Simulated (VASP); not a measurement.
# MgTe: forms and broadenings of the independent-particle spectrum

MgTe, P6_3mc (no. 186), 4 atoms in the cell. PBE, independent-particle dielectric function; PAW potentials Te, Mg (PBE set).

## Input

INCAR.step1:
```
EDIFF = 1E-8
ENCUT = 230
ISMEAR = 0
KPAR = 4
LASPH = True
LCHARG = False
LEPSILON = True
LWAVE = False
PREC = Accurate
SIGMA = 0.02
```

INCAR.step2, as INCAR.step1 but for:
```
- LEPSILON = True
- LWAVE = False
+ LWAVE = True
+ NBANDS = 56
```

INCAR.step3:
```
ALGO = None
CSHIFT = 0.1
EDIFF = 1E-7
ENCUT = 230
ISMEAR = 0
ISTART = 1
KPAR = 4
LASPH = True
LCHARG = False
LOPTICS = True
LWAVE = False
NBANDS = 56
NEDOS = 2000
NELM = 1
PREC = Accurate
SIGMA = 0.02
```

INCAR.step4, as INCAR.step3 but for:
```
+ LNABLA = True
```

INCAR.step5, as INCAR.step4 but for:
```
- LNABLA = True
+ IPEAD = 1
+ LPEAD = True
```

INCAR.step6, as INCAR.step5 but for:
```
- IPEAD = 1
+ IPEAD = 2
```

INCAR.step7 changes the same tag again: IPEAD = 4.

INCAR.step8, as INCAR.step7 but for:
```
- CSHIFT = 0.1
- IPEAD = 4
- LPEAD = True
+ CSHIFT = 0.5
```

INCAR.step9, as INCAR.step8 but for:
```
- CSHIFT = 0.5
+ CSHIFT = 0.3
```

INCAR.step10 changes the same tag again: CSHIFT = 0.05.

INCAR.step11, as INCAR.step10 but for:
```
- CSHIFT = 0.05
- ISMEAR = 0
+ CSHIFT = 0.1
+ ISMEAR = -5
```

INCAR.step12, as INCAR.step11 but for:
```
- ISMEAR = -5
- SIGMA = 0.02
+ ISMEAR = 0
+ SIGMA = 0.2
```

INCAR.step13, as INCAR.step12 but for:
```
- SIGMA = 0.2
+ OMEGAMAX = 12
+ SIGMA = 0.02
```

INCAR.step14, as INCAR.step13 but for:
```
- OMEGAMAX = 12
+ OMEGAMAX = 60
```

KPOINTS:
```
k-points
0
Gamma
  8 8 4
```

POSCAR:
```
MgTe
1.0
    4.5200000000      0.0000000000      0.0000000000
   -2.2600000000      3.9144348251      0.0000000000
    0.0000000000      0.0000000000      7.3300000000
Te Mg
2 2
Direct
    0.6666666667      0.3333333333      0.8850000000
    0.3333333333      0.6666666667      0.3850000000
    0.6666666667      0.3333333333      0.5000000000
    0.3333333333      0.6666666667      0.0000000000
```

Commands (each step's output is kept before the next begins):
```
cat potpaw_PBE.64/Te/POTCAR potpaw_PBE.64/Mg/POTCAR > POTCAR
cp INCAR.step1 INCAR
mpirun -np 4 vasp_std > vasp.out
rm WAVECAR CHG
cp INCAR.step2 INCAR
mpirun -np 4 vasp_std > vasp.out
cp INCAR.step3 INCAR
mpirun -np 4 vasp_std > vasp.out
cp INCAR.step4 INCAR
mpirun -np 4 vasp_std > vasp.out
cp INCAR.step5 INCAR
mpirun -np 4 vasp_std > vasp.out
cp INCAR.step6 INCAR
mpirun -np 4 vasp_std > vasp.out
cp INCAR.step7 INCAR
mpirun -np 4 vasp_std > vasp.out
cp INCAR.step8 INCAR
mpirun -np 4 vasp_std > vasp.out
cp INCAR.step9 INCAR
mpirun -np 4 vasp_std > vasp.out
cp INCAR.step10 INCAR
mpirun -np 4 vasp_std > vasp.out
cp INCAR.step11 INCAR
mpirun -np 4 vasp_std > vasp.out
cp INCAR.step12 INCAR
mpirun -np 4 vasp_std > vasp.out
cp INCAR.step13 INCAR
mpirun -np 4 vasp_std > vasp.out
cp INCAR.step14 INCAR
mpirun -np 4 vasp_std > vasp.out
```

## Result

- Direct gap on the mesh (eV): 2.55
- Gap on the mesh (eV): 2.55
- Bands: 56

One ground state, settings moved in the last step alone:

| Settings | ε at zero frequency | Mean energy of the absorption, weighted by Im ε (eV) | Time (s) |
|---|---|---|---|
| longitudinal form, CSHIFT 0.1 | 6.02 | 5.77 | 6 |
| transversal form (LNABLA) | 6.16 | 5.80 | 5 |
| finite differences (LPEAD), order 1 | 5.75 | 5.92 | 8 |
| finite differences (LPEAD), order 2 | 5.96 | 5.80 | 11 |
| finite differences (LPEAD), order 4 | 5.99 | 5.78 | 13 |
| CSHIFT 0.5 | 5.97 | 5.82 | 6 |
| CSHIFT 0.3 | 6.00 | 5.79 | 8 |
| CSHIFT 0.05 | 6.02 | 5.76 | 6 |
| tetrahedron method | 5.92 | 5.85 | 6 |
| SIGMA 0.2 | 6.02 | 5.77 | 7 |
| OMEGAMAX 12, which cuts the spectrum short | 5.93 | 5.76 | 6 |
| OMEGAMAX 60 | 6.02 | 5.77 | 7 |

The mean energy covers the spectrum up to 12 eV.

On the same mesh, density-functional perturbation theory with local fields gives ε = 5.53.

Limits: The 8×8×4 mesh is coarse for a spectrum: peaks stand apart that a denser mesh merges, and ε at zero frequency can be far too high; spin-orbit coupling is left out, which can matter with atoms this heavy; ε and the spectrum are means over the tensor's diagonal, which can differ by direction here.

VASP 6.6.1 took 205 s on 4 cores (Intel Xeon Platinum 8259CL @ 2.50GHz (Skylake/Cascade Lake)), a shared host.
